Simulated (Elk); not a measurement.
## Band table of a virtual crystal with nuclear charges 30.00, 78.40

```
cell (Å)
  2.8640 0.0000 0.0000
  0.0000 2.8640 0.0000
  0.0000 0.0000 3.5100
atom  nuclear charge  fractional position
  1  30.00  0.5000 0.5000 0.5000
  2  78.40  0.0000 0.0000 0.0000
```

The cell is entry 1522602 of the Crystallography Open Database, unrelaxed.

Computed with Elk 11.2.3 (with local patches); functional LDA, scalar-relativistic. Settings: a Γ-centred 11×11×9 k mesh, Fermi–Dirac smearing of 0.054 eV, R·Kmax = 7.5, lmax = 8, sphere radii Zn 2.20, Z=78.40 2.57 bohr, no spin polarisation. Methods: all-electron APW+lo with Dirac cores.

This run: nuclear charge of Pt moved to 78.4.

Fractional nuclear charges stand for the mean of neighbouring elements (virtual-crystal approximation).

Spin–orbit coupling is left out of the bands (the Dirac cores keep it), which matters for the heavy atoms. Elk's basis wasn't converged run by run.

Path points, in fractions of the reciprocal vectors: Γ (0.000, 0.000, 0.000), X (0.000, 0.500, 0.000), M (0.500, 0.500, 0.000), Z (0.000, 0.000, 0.500), R (0.000, 0.500, 0.500), A (0.500, 0.500, 0.500). Levels in eV from the Fermi level; bands 14 to 28, counted from the lowest band of the run. The gap is zero.

```
# k(1/Å) point b14 b15 b16 b17 b18 b19 b20 b21 b22 b23 b24 b25 b26 b27 b28
0.000 Γ -11.01 -8.27 -8.21 -7.46 -7.46 -7.19 -5.48 -4.80 -2.56 -2.56 -2.08 1.80 7.73 7.73 7.96
0.274 - -10.67 -8.18 -8.12 -7.49 -7.43 -7.22 -5.36 -4.73 -3.15 -2.58 -2.36 2.70 5.43 8.33 8.46
0.548 - -9.71 -8.01 -7.83 -7.54 -7.36 -7.30 -5.23 -4.39 -4.15 -2.96 -2.63 2.50 4.65 8.50 9.91
0.823 - -8.40 -7.82 -7.60 -7.54 -7.37 -7.29 -5.23 -4.89 -4.23 -3.48 -2.68 0.49 7.02 8.51 12.04
1.097 X -7.85 -7.63 -7.58 -7.40 -7.26 -7.25 -5.15 -5.15 -4.73 -3.68 -2.70 0.00 8.53 9.06 10.56
1.316 - -7.76 -7.68 -7.67 -7.63 -7.37 -6.77 -5.03 -4.96 -4.93 -3.30 -2.80 0.01 8.73 9.44 10.38
1.536 - -7.97 -7.80 -7.79 -7.63 -7.50 -5.85 -5.44 -4.51 -4.37 -3.02 -2.64 0.01 8.73 9.17 9.29
1.755 - -8.20 -8.03 -7.94 -7.88 -7.20 -5.68 -4.66 -4.02 -3.55 -3.26 -1.93 -0.03 6.58 6.96 9.25
1.974 - -8.36 -8.23 -8.07 -8.05 -6.99 -5.76 -3.75 -3.63 -3.42 -2.34 -1.29 -0.27 4.80 5.29 8.71
2.194 M -8.41 -8.31 -8.12 -8.12 -6.92 -5.76 -3.49 -3.49 -3.45 -1.05 -0.99 -0.99 4.03 4.62 8.50
2.452 - -8.35 -8.20 -8.06 -8.01 -7.01 -5.79 -3.86 -3.64 -3.44 -2.27 -2.00 0.35 4.24 6.11 8.72
2.711 - -8.28 -7.97 -7.93 -7.76 -7.27 -6.29 -4.54 -3.97 -3.39 -3.31 -3.12 1.86 4.23 8.35 8.93
2.969 - -8.72 -7.84 -7.76 -7.60 -7.49 -7.20 -4.37 -4.30 -4.11 -3.63 -3.11 3.53 4.45 6.54 9.23
3.228 - -9.84 -7.96 -7.91 -7.59 -7.38 -7.29 -4.96 -4.55 -3.76 -3.05 -2.85 4.42 5.14 5.31 9.06
3.487 - -10.70 -8.18 -8.14 -7.50 -7.43 -7.22 -5.35 -4.75 -3.03 -2.64 -2.35 2.62 6.38 6.95 8.76
3.745 Γ -11.01 -8.27 -8.21 -7.46 -7.46 -7.19 -5.48 -4.80 -2.56 -2.56 -2.08 1.80 7.73 7.73 7.96
3.969 - -10.78 -8.21 -8.17 -7.43 -7.43 -7.19 -5.53 -4.86 -2.70 -2.70 -2.09 0.67 8.16 8.16 9.47
4.193 - -10.13 -8.09 -8.06 -7.39 -7.39 -7.17 -5.65 -5.15 -3.02 -3.02 -2.12 -1.20 9.34 9.34 12.49
4.416 - -9.14 -7.97 -7.94 -7.35 -7.35 -7.15 -5.85 -5.80 -3.31 -3.31 -2.50 -2.15 11.07 11.07 12.15
4.640 Z -8.23 -8.15 -7.88 -7.33 -7.33 -7.15 -6.48 -5.86 -3.42 -3.42 -2.89 -2.16 11.92 12.98 12.98
4.914 - -8.14 -8.08 -7.81 -7.36 -7.22 -7.12 -6.59 -5.59 -3.30 -3.29 -2.80 -2.33 9.40 10.59 12.93
5.189 - -8.24 -8.16 -7.45 -7.43 -7.40 -6.70 -6.20 -4.85 -3.01 -2.98 -2.69 -2.55 6.42 7.01 13.00
5.463 - -8.40 -8.33 -7.54 -7.50 -7.27 -6.42 -5.33 -3.37 -3.00 -2.73 -2.61 -2.26 3.81 4.14 12.97
5.737 R -8.45 -8.41 -7.58 -7.53 -7.24 -6.18 -5.07 -3.11 -2.62 -2.40 -2.24 -1.94 2.02 3.22 12.94
5.956 - -8.36 -8.29 -7.62 -7.55 -7.23 -6.17 -4.83 -3.94 -3.64 -2.23 -1.22 -0.95 2.05 3.15 11.66
6.176 - -8.14 -7.94 -7.71 -7.60 -7.20 -6.12 -4.98 -4.58 -4.12 -2.21 0.21 0.56 2.18 2.95 9.51
6.395 - -7.91 -7.79 -7.67 -7.47 -7.16 -6.04 -5.78 -5.29 -3.04 -2.10 1.80 2.17 2.49 2.63 7.68
6.615 - -7.87 -7.76 -7.70 -7.14 -7.06 -6.30 -5.94 -5.74 -2.42 -1.50 2.25 3.26 3.53 3.66 6.54
6.834 A -7.89 -7.71 -7.71 -7.13 -6.91 -6.48 -5.89 -5.89 -2.35 -1.03 2.07 4.42 4.42 4.97 5.89
7.093 - -7.86 -7.77 -7.70 -7.14 -7.08 -6.25 -6.07 -5.62 -2.43 -1.64 1.96 2.12 3.62 5.27 6.33
7.351 - -7.86 -7.75 -7.67 -7.35 -7.20 -6.46 -5.73 -5.08 -2.84 -2.74 -0.52 0.75 4.36 6.80 7.15
7.610 - -7.93 -7.62 -7.60 -7.60 -7.40 -6.73 -5.61 -4.48 -4.01 -3.23 -1.82 -0.84 6.20 7.61 8.29
7.868 - -7.98 -7.76 -7.76 -7.51 -7.40 -6.71 -6.44 -4.96 -3.93 -2.98 -2.31 -2.14 8.43 8.77 9.47
8.127 - -8.11 -8.05 -7.85 -7.40 -7.22 -7.15 -6.57 -5.61 -3.56 -3.06 -2.82 -2.30 10.33 10.84 11.46
8.385 Z -8.23 -8.15 -7.88 -7.33 -7.33 -7.15 -6.48 -5.86 -3.42 -3.42 -2.89 -2.16 11.92 12.98 12.98
```

Timing: the Elk run behind this (2 atoms in its input) took 31 s on one thread of Intel Xeon 6975P-C (Granite Rapids). The command was `OMP_NUM_THREADS=1 elk`. The host was shared with other jobs.
